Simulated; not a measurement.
NF3 on a (100) slab of ZnO (P6_3mc (No. 186)), 6 planes, outer planes ZnO (top) and ZnO (bottom), its top face closed with OH (H on the anions), its bottom face bare, 1 a cell of 34.2 Å², relaxed and still whole (its atoms last):

```xyz
34
Lattice="6.5095 0.0000 0.0000 0.0000 5.2564 0.0000 0.0000 0.0000 27.2966" Properties=species:S:1:pos:R:3 pbc="T T T"
Zn    3.2547    5.2479    8.0000
Zn    0.0000    5.2479    8.0000
O     3.2547    3.2564    8.0000
O     0.0000    3.2564    8.0000
Zn    4.8821    2.6197    8.9396
Zn    1.6274    2.6197    8.9396
O     4.8821    0.6282    8.9396
O     1.6274    0.6282    8.9396
Zn    4.8821    5.2479   10.8187
Zn    1.6274    5.2479   10.8187
O     4.8821    3.2564   10.8187
O     1.6274    3.2564   10.8187
Zn    0.0000    2.6197   11.7583
Zn    3.2547    2.6197   11.7583
O     0.0000    0.6282   11.7583
O     3.2547    0.6282   11.7583
Zn    0.0798    5.2356   13.6209
Zn    3.1875    5.2379   13.6428
O    -0.0101    3.2528   13.6180
O     3.2531    3.2457   13.6688
Zn    1.6126    2.5674   14.5968
Zn    4.8888    2.6988   14.6589
O     1.6292    0.6371   14.6172
O     4.8873    0.6690   14.5717
O     1.3619    3.7948   16.2225
O     5.2106    3.8297   16.2177
H     0.3644    3.7874   16.4004
H     4.6233    3.6779   16.9743
H     1.5130   -0.5565   15.7870
H     4.9388    0.0948   15.3973
F     2.5380    5.0428   18.9461
N     3.2231    3.8343   18.8427
F     4.0329    3.8653   19.9882
F     2.2503    2.9086   19.2052
```

Theory: DFT PBE+D3(BJ), scalar-relativistic, plane waves, PAW. Plane waves to 420 eV, a k mesh through Γ of 3×3×1 on the computed 34-atom cell and Gaussian smearing (0.05 eV); no spin polarisation. A dipole correction removes the field between periodic images along c.

It binds with 0.36 eV a molecule against the clean slab and the free molecule (no zero-point or thermal terms); its shortest contact is N–H 2.34 Å. Take first-order desorption with no barrier to adsorption, no reaction on the face and an assumed prefactor of 10^13 s⁻¹.

(1) How long does a molecule stay at 573 K?

(2) Where does its peak lie in a desorption experiment heated at 1 K/s?

(3) Is this physisorption or chemisorption?

Answers

(1) τ = ν⁻¹·exp(E/k_BT) with k_BT = 0.0494 eV: E/k_BT = 7.3, so τ ≈ 1×10^-10 s. At about one hit a site a second (10⁻⁶ mbar) the coverage is near τ × 1 s⁻¹, so a layer needs more than atmospheric pressure.

(2) The peak obeys E/(k_B·T_p²) = (ν/β)·exp(−E/k_BT_p). Solving gives T_p ≈ 133 K (E/k_BT_p = 31.4). An error of 0.1 eV in E moves it by about 37 K, and larger molecules have larger prefactors, which lowers it.

(3) The tightest contact, N–H 2.34 Å, is 2.29 times the sum of covalent radii, and deformation and lateral interaction add up to -0.23 eV; under 0.01 e cross the plane between them. This is physisorption.

Wall time of the runs, where recorded: PBE+D3(BJ) cell relaxation (4 atoms), 8.5 s on 8 threads; PBE+D3(BJ) single point (3 runs, 4 to 34 atoms), 1.7 to 17 s each on 8 threads; PBE+D3(BJ) relaxation (4 runs, 4 to 34 atoms), 12 s to 7.3 min each on 4 to 8 threads. They ran on various Arm Neoverse and Intel Xeon processors. Launch command of the longest: `dft run input.yaml --threads 8 --pin off --max-ram 20480MiB --backend cpu --events-out ev --progress --plain --runs-dir out`. Each time covers all that its run computed. The hosts were shared with other jobs. The program was a development build.
